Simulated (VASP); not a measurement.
A calculation with VASP 6.6.1 of TaSe2 (native input, structure from a POSCAR):

INCAR

```
SYSTEM = TaSe2
ALGO = Fast
EDIFF = 1E-6
ENCUT = 500
ISIF = 2
ISMEAR = 0
LASPH = .True.
LCHARG = .False.
LREAL = .False.
LWAVE = .False.
NBANDS = 16
NELM = 100
PREC = Accurate
SIGMA = 0.1
```

The input KPOINTS:

```
k-points
0
Gamma
  9 9 4
  0 0 0
```

Contents of POSCAR:

```
TaSe2
3.5098
    1.000013584392      0.000000000000      0.000000000000
   -0.500006792210      0.866037168215      0.000000000000
    0.000000000000      0.000000000000      1.880334734173
Ta Se
1 2
Direct
    0.0000000000      0.0000000000      0.0000000000
    0.3333333333      0.6666666667      0.2466072700
    0.6666666667      0.3333333333      0.7533927300
```

Potentials or basis: VASP PAW LDA potentials, release 64 (Ta, Se).

The run is started by

```console
$ cat potpaw_LDA.64/Ta/POTCAR potpaw_LDA.64/Se/POTCAR > POTCAR
$ mpirun -np 1 vasp_std > vasp.out
```

The cell is a database's computed one.

Q: Write the same calculation in another form: ASE script, Cartesian positions.

A: As run:

run.py

```python
from ase.calculators.vasp import Vasp
from ase.dft.bandgap import bandgap
from ase.io import read

atoms = read('TaSe2.xyz')
calc = Vasp(
    directory='calc',
    xc='lda',
    pp='LDA',
    setups='minimal',
    prec='Accurate',
    encut=500,
    ediff=1e-06,
    ismear=0,
    sigma=0.1,
    lreal=False,
    lasph=True,
    nelm=60,
    algo='Normal',
    isif=2,
    lwave=False,
    lcharg=True,
    lelf=True,
    lvhar=True,
    kpts=[9, 9, 4],
    gamma=True,
)
atoms.calc = calc

print('energy (eV):', atoms.get_potential_energy())
print('free energy (eV):', atoms.get_potential_energy(force_consistent=True))
print('forces (eV/A):')
print(atoms.get_forces())
print('stress (eV/A^3, Voigt):', atoms.get_stress())
print('Fermi level (eV):', calc.get_fermi_level())
gap, top, bottom = bandgap(calc)
print('band gap (eV):', gap, 'from (spin, k, band)', top, 'to', bottom)
```

The input TaSe2.xyz:

```xyz
3
Lattice="3.5098476785 0.0000000000 0.0000000000 -1.7549238393 3.0396172530 0.0000000000 0.0000000000 0.0000000000 6.5995988500" Properties=species:S:1:pos:R:3 pbc="T T T"
Ta     0.0000000000      0.0000000000      0.0000000000
Se    -0.0000000002      2.0264115021      1.6275090555
Se     1.7549238394      1.0132057509      4.9720897945
```

Potentials or basis: VASP PAW LDA potentials, release 64 (Ta, Se).

Command:

```sh
$ python run.py
```

Both were run:

|  | native input, structure from a POSCAR | ASE script, Cartesian positions |
| --- | --- | --- |
| Pressure | -5.0 GPa | -5.1 GPa |
| Largest force | 0.184 eV/Å | 0.184 eV/Å |
| Band gap on the k mesh | none (metal or under the smearing width) | none (metal or under the smearing width) |

Keys that steer only the numerical path or the files written may differ.

Time and hardware: of two timed runs behind this (LDA single point; inputs of 3 atoms), the shorter took 26 s of wall time and the longer 33 s, on one MPI rank of Intel Xeon 6975P-C (Granite Rapids). The hosts were shared with other jobs, which can slow a run.
